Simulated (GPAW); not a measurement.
# EuS (Fm-3m) in GPAW: reference runs

How does EuS come out in PBE? The cell is run as given.

All numbers are computed with GPAW 26.7.0; they aren't measurements. Logs are shortened: lines on timing, memory, paths and dates and some standing lists are left out, and cuts for length are marked. The log counts tension as positive stress, the text compression.

**Measured values to compare with.**

“Crystal-field mediated electronic transitions of EuS up to 35 GPa”, 2022, pmc:8786971 reports, for a powder of EuS at 300 K: band gap 1.72 eV (optical).

How close the calculation comes is told below.

### Step 1. Starting point

It takes space group Fm-3m (No. 225, cubic). The conventional cell has a = 5.957 Å, b = 5.957 Å, c = 5.957 Å, α = 90.00°, β = 90.00°, γ = 90.00°. Eu (site symmetry m-3m) is surrounded by 6 S at 2.98 Å. S (site symmetry m-3m) is surrounded by 6 Eu at 2.98 Å.

### Step 2. Single point, PBE, collinear spin, ferromagnetic start

run.py reads:

```python
from ase import Atoms
from ase.dft.bandgap import bandgap
from ase.io import write
from ase.units import Bohr, GPa
from gpaw import GPAW, PW
from gpaw.elf import elf_from_dft_calculation

atoms = Atoms(['Eu', 'S'],
              cell=[[0.0, 2.9785, 2.9785],
                    [2.9785, 0.0, 2.9785],
                    [2.9785, 2.9785, 0.0]],
              scaled_positions=[[0.0, 0.0, 0.0],
                                [0.5, 0.5, 0.5]],
              pbc=True)
atoms.set_initial_magnetic_moments([7.0, 0.0])

calc = GPAW(mode=PW(800),
            xc='PBE',
            kpts={'size': (8, 8, 8), 'gamma': True},
            occupations={'name': 'fermi-dirac', 'width': 0.05},
            nbands=25,
            convergence={'density': 1e-05, 'energy': 1e-05},
            maxiter=150,
            txt='gpaw.txt')
atoms.calc = calc
energy = atoms.get_potential_energy()
forces = atoms.get_forces()
stress = atoms.get_stress()
calc.write('gs.gpw')
write('result.traj', atoms)
print(f'Energy: {energy:.6f} eV')
print('Forces (eV/A):')
print(forces.round(4))
print('Stress (GPa):', (stress / GPa).round(3))
print('Moments:', calc.get_magnetic_moments().round(3))
print('Fermi level:', round(calc.get_fermi_level(), 4), 'eV')
print(f'Gap: {bandgap(calc)[0]:.4f} eV, direct: {bandgap(calc, direct=True)[0]:.4f} eV')

# fields on the real-space grid
write('density.cube', atoms, data=calc.get_pseudo_density() * Bohr**3)
write('potential.cube', atoms, data=calc.get_electrostatic_potential())
write('spin.cube', atoms, data=(calc.get_pseudo_density(spin=0) - calc.get_pseudo_density(spin=1)) * Bohr**3)
write('elf.cube', atoms, data=elf_from_dft_calculation(calc).data)
```

Potentials or basis: GPAW PAW data sets (gpaw-data 1.2.1), pw.

Command:

```bash
$ OMP_NUM_THREADS=1 python run.py
```

gpaw.txt:

```text
__  _  _
 | _ |_)|_||  |
 |__||  | ||/\| - 26.7.0

Input parameters:
  mode=PW(ecut=800.0),
  convergence={'density': 1e-05, 'energy': 1e-05},
  kpts=MonkhorstPack(size=(8, 8, 8), gamma=True),
  maxiter=150,
  nbands=25,
  occupations=Occupations(name='fermi-dirac', width=0.05),
  xc=XC(name='PBE')

Diagonalizing LCAO Hamiltonian
Converting LCAO to pw mode

                S

       Eu

Atoms  # Å, Bohr magnetons
|   | symbol |        x |        y |        z |    initial magnetic moments |
|---|--------|----------|----------|----------|-----------------------------|
| 0 |     Eu | 0.000000 | 0.000000 | 0.000000 | ( 0.0000,  0.0000,  7.0000) |
| 1 |      S | 2.978500 | 2.978500 | 2.978500 | ( 0.0000,  0.0000,  0.0000) |

Unit cell  # Å
| periodic |        x |        y |        z |  lengths |    angles |
|----------|----------|----------|----------|----------|-----------|
|      yes | 0.000000 | 2.978500 | 2.978500 | 4.212235 | 60.000000 |
|      yes | 2.978500 | 0.000000 | 2.978500 | 4.212235 | 60.000000 |
|      yes | 2.978500 | 2.978500 | 0.000000 | 4.212235 | 60.000000 |

Number of symmetries: 48
Symmetry operations  # r_c * U_cc + t_c -> r_c
|    | kind |            matrix            |
|----|------|------------------------------|
|  0 |  σ   |  1, 0, 0,  1, 0,-1,  1,-1, 0 |
|  1 |  C2  |  1, 0, 0,  1,-1, 0,  1, 0,-1 |
|  2 |  E   |  1, 0, 0,  0, 1, 0,  0, 0, 1 |
|  3 |  σ   |  1, 0, 0,  0, 0, 1,  0, 1, 0 |
|  4 |  C4  |  1, 0,-1,  1, 0, 0,  1,-1, 0 |
|  5 |  S6  |  1, 0,-1,  1,-1, 0,  1, 0, 0 |
|  6 |  σ   |  1, 0,-1,  0, 1,-1,  0, 0,-1 |
|  7 |  C3  |  1, 0,-1,  0, 0,-1,  0, 1,-1 |
|  8 |  S6  |  1,-1, 0,  1, 0, 0,  1, 0,-1 |
|  9 |  C4  |  1,-1, 0,  1, 0,-1,  1, 0, 0 |
| 10 |  C3  |  1,-1, 0,  0,-1, 1,  0,-1, 0 |
| 11 |  σ   |  1,-1, 0,  0,-1, 0,  0,-1, 1 |
| 12 |  σ   |  0, 1, 0,  1, 0, 0,  0, 0, 1 |
| 13 |  C4  |  0, 1, 0,  0, 1,-1, -1, 1, 0 |
| 14 |  C3  |  0, 1, 0,  0, 0, 1,  1, 0, 0 |
| 15 |  S6  |  0, 1, 0, -1, 1, 0,  0, 1,-1 |
| 16 |  C2  |  0, 1,-1,  1, 0,-1,  0, 0,-1 |
| 17 |  σ   |  0, 1,-1,  0, 1, 0, -1, 1, 0 |
| 18 |  S4  |  0, 1,-1,  0, 0,-1,  1, 0,-1 |
| 19 |  C4  |  0, 1,-1, -1, 1, 0,  0, 1, 0 |
| 20 |  C3  |  0, 0, 1,  1, 0, 0,  0, 1, 0 |
| 21 |  σ   |  0, 0, 1,  0, 1, 0,  1, 0, 0 |
| 22 |  S6  |  0, 0, 1,  0,-1, 1, -1, 0, 1 |
| 23 |  C4  |  0, 0, 1, -1, 0, 1,  0,-1, 1 |
| 24 |  S4  |  0, 0,-1,  1, 0,-1,  0, 1,-1 |
| 25 |  C3  |  0, 0,-1,  0, 1,-1,  1, 0,-1 |
| 26 |  C2  |  0, 0,-1,  0,-1, 0, -1, 0, 0 |
| 27 |  S6  |  0, 0,-1, -1, 0, 0,  0,-1, 0 |
| 28 |  S4  |  0,-1, 1,  1,-1, 0,  0,-1, 0 |
| 29 |  C4  |  0,-1, 1,  0, 0, 1, -1, 0, 1 |
| 30 |  C2  |  0,-1, 1,  0,-1, 0,  1,-1, 0 |
| 31 |  σ   |  0,-1, 1, -1, 0, 1,  0, 0, 1 |
| 32 |  C3  |  0,-1, 0,  1,-1, 0,  0,-1, 1 |
| 33 |  S6  |  0,-1, 0,  0, 0,-1, -1, 0, 0 |
| 34 |  S4  |  0,-1, 0,  0,-1, 1,  1,-1, 0 |
| 35 |  C2  |  0,-1, 0, -1, 0, 0,  0, 0,-1 |
| 36 |  C2  | -1, 1, 0,  0, 1, 0,  0, 1,-1 |
| 37 |  S6  | -1, 1, 0,  0, 1,-1,  0, 1, 0 |
| 38 |  S4  | -1, 1, 0, -1, 0, 1, -1, 0, 0 |
| 39 |  C3  | -1, 1, 0, -1, 0, 0, -1, 0, 1 |
| 40 |  S6  | -1, 0, 1,  0, 0, 1,  0,-1, 1 |
| 41 |  C2  | -1, 0, 1,  0,-1, 1,  0, 0, 1 |
| 42 |  C3  | -1, 0, 1, -1, 1, 0, -1, 0, 0 |
| 43 |  S4  | -1, 0, 1, -1, 0, 0, -1, 1, 0 |
| 44 |  C2  | -1, 0, 0,  0, 0,-1,  0,-1, 0 |
| 45 |  i   | -1, 0, 0,  0,-1, 0,  0, 0,-1 |
| 46 |  σ   | -1, 0, 0, -1, 1, 0, -1, 0, 1 |
| 47 |  C2  | -1, 0, 0, -1, 0, 1, -1, 1, 0 |

BZ-sampling:
  Number of BZ points: 512
  Number of IBZ points: 29

  Monkhorst-Pack size: [8, 8, 8]
  Monkhorst-Pack shift: [0.0625, 0.0625, 0.0625]

K-points  # in reciprocal-cell coordinates
|     |                                coordinates |     weight |
|-----|--------------------------------------------|------------|
|   0 | (  0.00000000,   0.00000000,   0.00000000) | 0.00195312 |
|   1 | (  0.12500000,   0.12500000,   0.00000000) | 0.01171875 |
|   2 | (  0.12500000,   0.12500000,   0.12500000) | 0.01562500 |
|   3 | (  0.25000000,   0.12500000,   0.12500000) | 0.02343750 |
|   4 | (  0.25000000,   0.25000000,   0.00000000) | 0.01171875 |
|   5 | (  0.25000000,   0.25000000,   0.12500000) | 0.04687500 |
|   6 | (  0.25000000,   0.25000000,   0.25000000) | 0.01562500 |
|   7 | (  0.37500000,   0.25000000,  -0.37500000) | 0.04687500 |
|   8 | (  0.37500000,   0.25000000,   0.12500000) | 0.04687500 |
|   9 | (  0.37500000,   0.25000000,   0.25000000) | 0.04687500 |
| ... |                                            |            |
|  28 | (  0.50000000,   0.50000000,   0.50000000) | 0.00781250 |

Plane wave coefficients: 2733
Cutoff: 800.0 eV

Spin-components: 2 (collinear spins)
Bands:           25
Projectors:      13
Spin-degeneracy: 1
Datatype:        complex128

Parallelization:
  kpt:    1
  domain: 1
  band:   1

Density:
  Valence electrons: 23.0
  Components: 2
  Grid points: [28 28 28]
  Charge: 0.0  # |e|

Potential:
  Grid points: [28 28 28]

species:
  Eu:
    name:    Europium
    Z:       63.0
    valence: 17
    core:    46
    charge:  0.0  # [|e|]
    compensation charges:
      type: gauss
      rc: 0.35  # [Å]
      lmax: 2
    cutoffs:
      filter: 1.17  # [Å]
      core: 1.91  # [Å]
    projectors
    | kind |    occ | energy [eV] | rcut [Å] |
    |------|--------|-------------|----------|
    |   5s |  2.000 |     -44.666 |    1.164 |
    |   6s |  2.000 |      -3.623 |    1.164 |
    |   5p |  6.000 |     -23.775 |    1.164 |
    |   6p |  0.000 |      -1.197 |    1.164 |
    |   5d |  0.000 |      -1.557 |    1.164 |
    |   4f |  7.000 |      -2.712 |    1.164 |
    |    d |        |      25.654 |    1.164 |
    |    f |        |      24.500 |    1.164 |

    Using partial waves for Eu as LCAO basis

  S:
    name:    Sulfur
    Z:       16.0
    valence: 6
    core:    10
    charge:  0.0  # [|e|]
    compensation charges:
      type: gauss
      rc: 0.24  # [Å]
      lmax: 2
    cutoffs:
      filter: 1.77  # [Å]
      core: 1.66  # [Å]
    projectors
    | kind |    occ | energy [eV] | rcut [Å] |
    |------|--------|-------------|----------|
    |   3s |  2.000 |     -17.254 |    0.974 |
    |   3p |  4.000 |      -7.008 |    0.979 |
    |    s |        |       9.957 |    0.974 |
    |    p |        |      20.203 |    0.979 |
    |    d |        |       0.000 |    0.900 |

    Using partial waves for S as LCAO basis

Reference energy: -305938.431509  # eV

eigensolver:
  PPCG
  Converge bands: occupied
  niter=2

density mixing:
  MSR1-Mixer
  Pratt-step length: 0.05
  Maximum mixing coefficient: 0.75
  Old densities: 10
  SVD Regularization: 0.005
  Good broyden scale: 1.0
  Trust region scale: 1.0
  Backstep threshold: 4.0
  History deletion threshold: 6.0
  Fourier metric: weight=20.0, sigma=0.015

occupation numbers:
  Fermi-Dirac:
    width: 0.0500  # eV

poisson solver:
  ecut: 6400.0  # eV

xc functional:
  name: PBE with 2 nearest neighbor stencil

convergence criteria:
- Maximum integral of absolute [dens]ity change: 1e-05 electrons / valence electron
- Maximum [total energy] change in last 3 cyles: 1e-05 eV / valence electron
- Maximum integral of absolute [eigenst]ate change: 4e-08 eV^2 / valence electron
maximum number of iterations: 150

SCF iterations
|iter     | |      energy | eigst |  dens |  magmom |
|---------|-|-------------|-------|-------|---------|
|iter:   1| |  -19.354755 | -0.47 |       |  +7.0100|
|iter:   2| |  -18.597327 | -1.61 | -0.84 |  +6.9676|
|iter:   3| |  -18.444825 | -2.36 | -1.16 |  +6.9561|
|iter:   4| |  -18.368100 | -1.90 | -1.30 |  +6.9446|
|iter:   5| |  -18.362437 | -3.60 | -1.38 |  +6.9389|
|iter:   6| |  -18.343707 | -2.73 | -1.48 |  +6.9343|
|iter:   7| |  -18.357595 | -2.75 | -1.85 |  +6.9596|
|iter:   8| |  -18.349175 | -3.50 | -1.80 |  +6.9815|
|iter:   9| |  -18.347665 | -3.70 | -2.15 |  +6.9921|
|iter:  10| |  -18.347744 | -5.18 | -2.80 |  +6.9884|
|iter:  11| |  -18.347829c| -5.70 | -3.08 |  +6.9822|
|iter:  12| |  -18.347850c| -6.81 | -3.89 |  +6.9814|
|iter:  13| |  -18.347852c| -7.83c| -4.46 |  +6.9813|
|iter:  14| |  -18.347852c| -8.04c| -4.90 |  +6.9812|
|iter:  15| |  -18.347852c| -8.69c| -5.44c|  +6.9812|

Converged in 15 steps
Energy contributions relative to reference atoms: (reference = -305938.431509)

Energy contributions:
  Kinetic:          15.352832
  Coulomb:         -14.766933
  Zero:              0.148331
  External:          0.000000
  Xc:              -19.076992
  Entropy:          -0.010180
  Spinorbit:         0.000000
  ----------------------------
  Free energy:     -18.352942
  Extrapolated:    -18.347852

dipole moment: (-33.022468, -33.022468, -33.022468)  # |e|*Ang

Total magnetic moment: (0.000000, 0.000000, 6.981168)

Local magnetic moments
|        x |        y |         z |
|----------|----------|-----------|
| 0.000000 | 0.000000 |  6.614613 |  # Eu   0
| 0.000000 | 0.000000 | -0.058243 |  # S    1

Fermi level: 8.066
Eigenvalues  # (at kpt = [0.000, 0.000, 0.000])
| band index |      eig [eV] | occ [0-1] |      eig [eV] | occ [0-1] |
|------------|---------------|-----------|---------------|-----------|
|          0 |       -33.409 |     1.000 |       -30.321 |     1.000 |
|        ... |               |           |               |           |
|          2 |       -12.126 |     1.000 |        -9.822 |     1.000 |
|          3 |       -12.126 |     1.000 |        -9.822 |     1.000 |
|          4 |        -5.428 |     1.000 |        -5.420 |     1.000 |
|          5 |         5.288 |     1.000 |         5.436 |     1.000 |
|          6 |         5.288 |     1.000 |         5.436 |     1.000 |
|          7 |         5.288 |     1.000 |         5.436 |     1.000 |
|          8 |         7.620 |     1.000 |         9.471 |     0.000 |
|          9 |         7.792 |     0.996 |         9.903 |     0.000 |
|         10 |         7.792 |     0.996 |         9.903 |     0.000 |
|         11 |         7.792 |     0.996 |         9.903 |     0.000 |
|         12 |         8.089 |     0.385 |        10.789 |     0.000 |
|         13 |         8.089 |     0.385 |        10.789 |     0.000 |
|         14 |         8.089 |     0.385 |        11.977 |     0.000 |
|         15 |         8.862 |     0.000 |        12.537 |     0.000 |
|         16 |         9.148 |     0.000 |        12.537 |     0.000 |
|         17 |         9.148 |     0.000 |        12.537 |     0.000 |
|        ... |               |           |               |           |
|         24 |        20.566 |     0.000 |        21.306 |     0.000 |

No gap
No difference between direct/indirect transitions

Forces  # eV/Ang
|       x |        y |        z |
|---------|----------|----------|
| 0.00000 | -0.00000 | -0.00000 |  # Eu   0
| 0.00000 | -0.00000 | -0.00000 |  # S    1

Stress tensor  # eV/Ang^3
|        x |         y |         z |
|----------|-----------|-----------|
| 0.015041 |  0.000000 |  0.000000 |
| 0.000000 |  0.015041 | -0.000000 |
| 0.000000 | -0.000000 |  0.015041 |

# Writing to gs.gpw (mode='')
```

Wall time 2.1 min (1 thread of Arm Neoverse V1, shared host); peak memory 0.28 GiB.

Results:

```
Free energy            : -18.3529 eV
Pressure               : -2.4 GPa
Band gap on the k mesh : none (metal or under the smearing width)
Net moment             : 6.98 μB per cell
Site moments           : Eu +6.61; S -0.06 μB
```

Caveat: one-centre terms of the f shell are cut off; spin-orbit coupling is left out, which moves the levels of the heavy elements; a cell with one magnetic atom can't hold antiferromagnetic order, which such compounds often take; without U or exact exchange the f levels are misplaced, which can close gaps and shift moments and volumes.

### Step 3. Comparison with measurements

Step 2. A measured gap of EuS is 1.72 eV (optical; 300 K; powder; “Crystal-field mediated electronic transitions of EuS up to 35 GPa”, 2022, pmc:8786971); the calculated 0.00 eV misses it by -1.72 eV. So large a miss can be the level of theory's own, or it may mean another phase, state or a wrong row. Spin-orbit coupling on Eu is left out. The value is that of PBE on a finite k mesh, which can miss the band edges, without temperature or zero-point motion. Semilocal functionals fall short of measured gaps as a rule. The run's magnetic order (collinear spin, ferromagnetic start) needn't be the measured crystal's.
